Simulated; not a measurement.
HgPd: a vibration from a frozen displacement

These are results of an electronic-structure code, DFT r2SCAN, scalar-relativistic, plane waves, PAW, not measurements. Cutoff 500 eV, Γ-centred 16×16×14 k-points, Gaussian smearing of 0.15 eV. Spin–orbit coupling is left out, which matters for the heavy elements here. No spin polarisation. Energies are free energies at this smearing, counted from the undisturbed cell; pressure is positive in compression.

The starting cell (as given, not relaxed at this level; it stands at 4.4 GPa, and it needn't be the usual structure):

```
CELL_PARAMETERS angstrom
3.02995 0.00000 0.00000
0.00000 3.02995 0.00000
0.00000 0.00000 3.69200
ATOMIC_POSITIONS crystal
Hg 0.00000 0.00000 0.00000
Pd 0.50000 0.50000 0.50000
```

Every Hg atom is moved by x along the Cartesian unit vector (-0.536, -0.536, -0.653); the cell and all other atoms stay fixed. The cell's volume is 33.89 Å³; the moved atoms weigh 200.592 u together and the others 106.420 u.

```
  x (Å)  ΔE (meV/cell) total force on the moved atoms along the move (eV/Å) pressure (GPa)
-0.1000          28.03                                                0.5690          5.0985
-0.0500           6.93                                                0.2781          4.6028
 0.0000           0.00                                                0.0000          4.4386
 0.0750          15.66                                               -0.4212          4.8088
```

Task: What frequency belongs to this motion?

Result: The force constant is k = −dF/dx = 5.584 eV/Å², from the parabola through x = -0.0500, 0 and 0.0750. In every cell the moved atoms swing against the rest, so the mass is μ = m₁m₂/(m₁ + m₂) = 69.531 u, and ν̃ = 521.5 cm⁻¹ × √(|k|/μ) = 148 cm⁻¹, at this cell's pressure of 4.4 GPa. The pattern needn't be a normal mode: ν̃² is then a weighted mean of the squared nonzero frequencies at the zone centre of this cell, so it lies between the lowest and the highest of them.

Task: How far does the harmonic law reach?

Result: At x = -0.100 Å, kx²/2 = 27.92 meV against the computed 28.03 meV (+0.4 %): the well is still close to harmonic there.

In a metal these slopes depend on the k mesh and the smearing.

Timing: 4 of the runs behind this (r2SCAN single point; inputs of 2 atoms) took 39 s to 2.3 min of wall time each, on one thread of Arm Neoverse V1. Launch command: `dft run input.yaml --threads 1 --pin off --max-ram 2560MiB --backend cpu --events-out ev --progress --plain --runs-dir out`. The hosts were shared, and the program was a development build.
